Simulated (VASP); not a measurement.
# SiO2 (Quartz) (P3_121) in VASP: further runs, part 2 of 2

VASP 6.6.1. Earlier steps stand in the parts before.

**4. Dielectric tensor, PBE**

The input, INCAR:

```
PREC     = Accurate       # precision mode
ENCUT    = 520            # plane-wave cutoff, eV
EDIFF    = 1E-8           # SCF threshold, eV
ISMEAR   = 0              # smearing method
SIGMA    = 0.03           # smearing width, eV
LREAL    = F              # projectors in reciprocal space
LASPH    = T              # aspherical terms in the spheres
NELM     = 80             # most SCF steps
ALGO     = Normal         # electronic algorithm
ISIF     = 2              # what is computed and relaxed
LWAVE    = F              # write WAVECAR
LCHARG   = F              # write CHGCAR
GGA      = PE             # functional
LEPSILON = T              # dielectric tensor by DFPT
KPAR     = 4
```

The input, KPOINTS:

```
regular mesh
0
Gamma
  9 9 7
```

The input, POSCAR:

```
SiO2                                    
1.0
    4.9492927062      0.0000000000      0.0000000000
   -2.4746463531      4.2862132143      0.0000000000
   -0.0000000000      0.0000000000      5.4443870496
  Si              O             
     3     6
Direct
     0.5301790380990701    1.0000000000000000    0.3333333332999970
     0.0000000000000000    0.5301790380990701    0.6666666667000030
     0.4698209619009299    0.4698209619009299    0.0000000000000000
     0.1450507519331771    0.4127928090358781    0.8814986889813832
     0.5872071909641220    0.7322579428972990    0.2148320222813802
     0.2677420571027010    0.8549492480668229    0.5481653556813861
     0.4127928090358781    0.1450507519331771    0.1185013110186168
     0.7322579428972990    0.5872071909641220    0.7851679777186198
     0.8549492480668229    0.2677420571027010    0.4518346443186139
```

Potentials or basis: VASP PAW PBE potentials, release 64 (Si, O).

On the command line:

```
$ cat potpaw_PBE.64/Si/POTCAR potpaw_PBE.64/O/POTCAR > POTCAR
$ mpirun -np 4 vasp_std > vasp.out
```

OUTCAR:

```text
PREC = Accurate
   ENCUT = 520
   EDIFF = 1E-8
   ISMEAR = 0
   LREAL = F
   LASPH = T
   NELM = 80
   ISIF = 2
   GGA = PE
   LEPSILON = T

 ion  position               nearest neighbor table
   1  0.530  0.000  0.333-   5 1.62   9 1.62   7 1.62   6 1.62   3 3.08   3 3.08   2 3.08   2 3.08

   2  0.000  0.530  0.667-   6 1.62   8 1.62   4 1.62   9 1.62   3 3.08   3 3.08   1 3.08   1 3.08

   3  0.470  0.470  0.000-   7 1.62   4 1.62   5 1.62   8 1.62   1 3.08   1 3.08   2 3.08   2 3.08

   4  0.145  0.413  0.881-   3 1.62   2 1.62
   5  0.587  0.732  0.215-   1 1.62   3 1.62
   6  0.268  0.855  0.548-   2 1.62   1 1.62
   7  0.413  0.145  0.119-   3 1.62   1 1.62
   8  0.732  0.587  0.785-   2 1.62   3 1.62
   9  0.855  0.268  0.452-   1 1.62   2 1.62

  LATTYP: Found a hexagonal cell.
 ALAT       =     4.9492927062
 C/A-ratio  =     1.1000333528

  Lattice vectors:

 A1 = (   4.9492927062,   0.0000000000,   0.0000000000)
 A2 = (  -2.4746463531,   4.2862132143,   0.0000000000)
 A3 = (   0.0000000000,   0.0000000000,   5.4443870496)

Analysis of symmetry for initial positions (statically):
=====================================================================
 Subroutine PRICEL returns:
 Original cell was already a primitive cell.

 Routine SETGRP: Setting up the symmetry group for a
 hexagonal supercell.

 Subroutine GETGRP returns: Found  6 space group operations
 (whereof  2 operations were pure point group operations)
 out of a pool of 24 trial point group operations.

The static configuration has the point symmetry C_2 .
 The point group associated with its full space group is D_3 .

Analysis of symmetry for dynamics (positions and initial velocities):
=====================================================================
 Subroutine PRICEL returns:
 Original cell was already a primitive cell.

 Routine SETGRP: Setting up the symmetry group for a
 hexagonal supercell.

 Subroutine GETGRP returns: Found  6 space group operations
 (whereof  2 operations were pure point group operations)
 out of a pool of 24 trial point group operations.

The dynamic configuration has the point symmetry C_2 .
 The point group associated with its full space group is D_3 .

 Subroutine INISYM returns: Found  6 space group operations
 (whereof  2 operations are pure point group operations),
 and found     1 'primitive' translations

----------------------------------------------------------------------------------------

                                     Primitive cell

  volume of cell :     115.4957

  direct lattice vectors                    reciprocal lattice vectors
     4.949292706  0.000000000  0.000000000     0.202049072  0.116653086  0.000000000
    -2.474646353  4.286213214  0.000000000     0.000000000  0.233306173  0.000000000
     0.000000000  0.000000000  5.444387050     0.000000000  0.000000000  0.183675406

  length of vectors
     4.949292706  4.949292706  5.444387050     0.233306173  0.233306173  0.183675406

  position of ions in fractional coordinates (direct lattice)
[... 928 lines left out ...]
     0.000000000  0.000000000  5.444387050     0.000000000  0.000000000  0.183675406

 POSITION                                       TOTAL-FORCE (eV/Angst)
 -----------------------------------------------------------------------------------
      2.62401      0.00000      1.81480         0.006288      0.000000     -0.000000
     -1.31201      2.27246      3.62959        -0.003144      0.005446     -0.000000
      1.16264      2.01375      0.00000        -0.003144     -0.005446     -0.000000
     -0.30362      1.76932      4.79922        -0.030407     -0.070182      0.039422
      1.09418      3.13861      1.16963         0.075983      0.008758      0.039422
     -0.79056      3.66449      2.98442        -0.045576      0.061424      0.039422
      1.68408      0.62172      0.64517        -0.045576     -0.061424     -0.039422
      2.17103      2.51690      4.27476        -0.030407      0.070182     -0.039422
      3.56883      1.14760      2.45996         0.075983     -0.008758     -0.039422
 -----------------------------------------------------------------------------------
    total drift:                                0.000015      0.000026     -0.000000

  FREE ENERGIE OF THE ION-ELECTRON SYSTEM (eV)
  ---------------------------------------------------
  free  energy   TOTEN  =       -71.1118544385 eV

  energy  without entropy=      -71.1118544385  energy(sigma->0) =      -71.11185444

 HEAD OF MICROSCOPIC STATIC DIELECTRIC TENSOR (INDEPENDENT PARTICLE, excluding Hartree and local field effects)
 ------------------------------------------------------
           2.561365    -0.000000     0.000000
           0.000000     2.561365     0.000000
           0.000000     0.000000     2.573304
 ------------------------------------------------------

 Free energy of the ion-electron system (eV)
  ---------------------------------------------------
  ---------------------------------------------------
  free energy    TOTEN  =        -0.51087943 eV

  energy without entropy =       -0.51087943

------------------------ aborting loop because EDIFF is reached ----------------------------------------

--------------------------------------- Ionic step        2  -------------------------------------------

------------------------ aborting loop because EDIFF is reached ----------------------------------------

--------------------------------------- Ionic step        3  -------------------------------------------

 Free energy of the ion-electron system (eV)
  ---------------------------------------------------
  ---------------------------------------------------
  free energy    TOTEN  =        -0.52136271 eV

  energy without entropy =       -0.52136271

------------------------ aborting loop because EDIFF is reached ----------------------------------------

 PIEZOELECTRIC TENSOR FIELD DIRECTION 3  (e Angst)
 -----------------------------------------------------------------------------
     0.00017  0.00000  0.00000           (  0.00000  0.00000  0.00000)
    -0.00000  0.00017 -0.00000           (  0.00000  0.00000 -0.00000)
    -0.00000 -0.00000  0.00002           (  0.00000 -0.00000 -0.00000)

 PIEZOELECTRIC TENSOR FIELD DIRECTION 3  (C/m^2)
 -----------------------------------------------------------------------------
     0.00002  0.00000  0.00000
    -0.00000  0.00002 -0.00000
    -0.00000 -0.00000  0.00000

 MACROSCOPIC STATIC DIELECTRIC TENSOR (including local field effects in DFT)
 ------------------------------------------------------
           2.453604     0.000000     0.000000
           0.000000     2.453604    -0.000000
          -0.000000    -0.000000     2.485088
 ------------------------------------------------------

 PIEZOELECTRIC TENSOR (including local field effects)  for field in x, y, z        (e  Angst)
          XX          YY          ZZ          XY          YZ          ZX
  --------------------------------------------------------------------------------
  x     1.05911    -1.05911    -0.00000     0.00000     0.51990    -0.00000
  y     0.00000     0.00000     0.00000    -1.05911     0.00000    -0.51990
  z     0.00000     0.00000     0.00000    -0.00000    -0.00000     0.00000

 PIEZOELECTRIC TENSOR (including local field effects)  for field in x, y, z        (C/m^2)
          XX          YY          ZZ          XY          YZ          ZX
  --------------------------------------------------------------------------------
  x     0.14692    -0.14692    -0.00000     0.00000     0.07212    -0.00000
  y     0.00000     0.00000     0.00000    -0.14692     0.00000    -0.07212
  z     0.00000     0.00000     0.00000    -0.00000    -0.00000     0.00000

 BORN EFFECTIVE CHARGES (including local field effects) (in |e|, cummulative output)
 ---------------------------------------------------------------------------------
 ion    1
    1     2.97953     0.00000     0.00000
    2     0.00000     3.64935    -0.30930
    3     0.00000     0.26617     3.43290
 ion    2
    1     3.48190     0.29004     0.26786
    2     0.29004     3.14699     0.15465
    3    -0.23051    -0.13309     3.43290
 ion    3
    1     3.48190    -0.29004    -0.26786
    2    -0.29004     3.14699     0.15465
    3     0.23051    -0.13309     3.43290
 ion    4
    1    -2.25359     0.08155    -0.78460
    2     0.02797    -1.06085     0.06072
    3    -0.78814     0.13263    -1.71645
 ion    5
[... 4 lines left out ...]
    1    -1.40646    -0.51706     0.44489
    2    -0.57064    -1.90798     0.64913
    3     0.50893     0.61624    -1.71645
 ion    7
    1    -1.40646     0.51706    -0.44489
    2     0.57064    -1.90798     0.64913
    3    -0.50893     0.61624    -1.71645
 ion    8
    1    -2.25359    -0.08155     0.78460
    2    -0.02797    -1.06085     0.06072
    3     0.78814     0.13263    -1.71645
 ion    9
    1    -1.31161    -0.51588    -0.33972
    2    -0.46230    -2.00283    -0.70985
    3    -0.27921    -0.74886    -1.71645
```

It took 11 min on 4 MPI ranks of Intel Xeon 6975P-C (Granite Rapids), shared host; peak memory 1.7 GiB.

Results:

```yaml
Band_gap_on_the_k_mesh: 5.82 eV, indirect (least direct gap 6.13 eV)
Electronic_dielectric_tensor_diagonal: 2.45, 2.45, 2.49
Born_charges_mean_of_the_diagonal: Si +3.35; O -1.68 e
```

Electronic dielectric tensor:
```
2.45 0.00 0.00
0.00 2.45 0.00
0.00 0.00 2.49
```

Born effective charge tensors (e):
atom 1, Si
```
 2.98  0.00  0.00
 0.00  3.65 -0.31
 0.00  0.27  3.43
```
atom 2, Si
```
 3.48  0.29  0.27
 0.29  3.15  0.15
-0.23 -0.13  3.43
```
atom 3, Si
```
 3.48 -0.29 -0.27
-0.29  3.15  0.15
 0.23 -0.13  3.43
```
atom 4, O
```
-2.25  0.08 -0.78
 0.03 -1.06  0.06
-0.79  0.13 -1.72
```
atom 5, O
```
-1.31  0.52  0.34
 0.46 -2.00 -0.71
 0.28 -0.75 -1.72
```
atom 6, O
```
-1.41 -0.52  0.44
-0.57 -1.91  0.65
 0.51  0.62 -1.72
```
atom 7, O
```
-1.41  0.52 -0.44
 0.57 -1.91  0.65
-0.51  0.62 -1.72
```
atom 8, O
```
-2.25 -0.08  0.78
-0.03 -1.06  0.06
 0.79  0.13 -1.72
```
atom 9, O
```
-1.31 -0.52 -0.34
-0.46 -2.00 -0.71
-0.28 -0.75 -1.72
```

Caveat: an odd mesh through Γ misses points on the zone boundary, where band edges often lie.

**5. The runs side by side**

```tsv
task	level	k mesh	monkhorst-Pack mesh	gap on the mesh (eV)
band structure	r2SCAN	6 × 6 × 5	-	6.48
band structure	TB-mBJ	6 × 6 × 5	-	8.40
dielectric tensor	PBE	9 × 9 × 7	no	5.82
```

Alike in all rows: potentials or basis VASP PAW PBE potentials, release 64 (Si, O); no spin polarisation; cell as given; cutoff (eV) 520; smearing gaussian 0.03 eV.

On the cell as given the gap runs from 5.82 eV (PBE) to 8.40 eV (TB-mBJ); the meshes differ, which moves gaps too.

Caveats: an odd mesh through Γ misses points on the zone boundary, where band edges often lie (some runs).

Total energies depend on the potentials used, so only differences within one code and one set of settings carry meaning.
